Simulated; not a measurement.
# Calculated electric field gradients for Mo₃Se₄

The cell is an entry of the Crystallography Open Database (COD).

```
Mo Se
1.0
     4.77250    2.75540    3.73667
    -4.77250    2.75540    3.73667
     0.00000   -5.51081    3.73667
Mo Se
6 8
Direct
  0.22300 0.41290 0.54610
  0.54610 0.22300 0.41290
  0.41290 0.54610 0.22300
  0.77700 0.58710 0.45390
  0.45390 0.77700 0.58710
  0.58710 0.45390 0.77700
  0.37920 0.12740 0.74470
  0.74470 0.37920 0.12740
  0.12740 0.74470 0.37920
  0.62080 0.87260 0.25530
  0.25530 0.62080 0.87260
  0.87260 0.25530 0.62080
  0.21370 0.21370 0.21370
  0.78630 0.78630 0.78630
```

Sites (sets of like atoms) are named by element and the number of their first atom in this list.

All values are calculated (DFT, PBE, plane waves and PAW (field gradients read without the response of the frozen cores, which leaves them typically 4 to 6 % off), scalar-relativistic, 420 eV cutoff, Γ-centred 5×5×5 k-points, Fermi–Dirac smearing 0.05 eV), not measured.

C_Q = eQV_zz/h, which is 24.18 MHz for Q = 1 b and V_zz = 10²¹ V/m²; η = (V_xx − V_yy)/V_zz. Directions are in the Cartesian axes of the cell vectors above, for the atom listed; none is given where the gradient is under 0.02 or η is above 0.95.

```json
{"site": "Mo", "first atom": "1", "first shell": "5 Se at 2.55–2.60 Å; also 4 Mo at 2.68–2.84 Å", "V_zz (10²¹ V/m²)": "2.84", "η": "0.77", "direction of V_zz (x, y, z)": "0.80 -0.59 -0.04"}
{"site": "Se7", "first atom": "7", "first shell": "4 Mo at 2.55–2.60 Å", "V_zz (10²¹ V/m²)": "-8.17", "η": "0.77", "direction of V_zz (x, y, z)": "0.37 0.06 0.93"}
{"site": "Se13", "first atom": "13", "first shell": "3 Mo at 2.55 Å", "V_zz (10²¹ V/m²)": "-2.96", "η": "0.00", "direction of V_zz (x, y, z)": "0.00 0.00 1.00"}
```

An axis of threefold or higher order runs through Se13, so V_zz lies along it and η is zero.

The values hang on the deposited positions: relaxing the atoms moves V_zz on Mo from 2.84 to 3.36. With no gap above 0.1 eV, as in a metal, the gradients can converge slowly in k. Without spin–orbit coupling (the program notes it for Mo) the gradients can shift by some per cent, and by up to a factor of two, as the program warns.

Timing: of two timed runs behind this (inputs of 14 atoms), the shorter needed 56 s of wall time and the longer 2.3 min, on one thread of Intel Xeon Platinum 8259CL (Skylake/Cascade Lake). Launch command: `dft run input.yaml --threads 1 --pin off --max-ram 3072MiB --backend cpu --events-out ev --progress --plain --runs-dir out`. The hosts were shared with other jobs. The program was a development build.
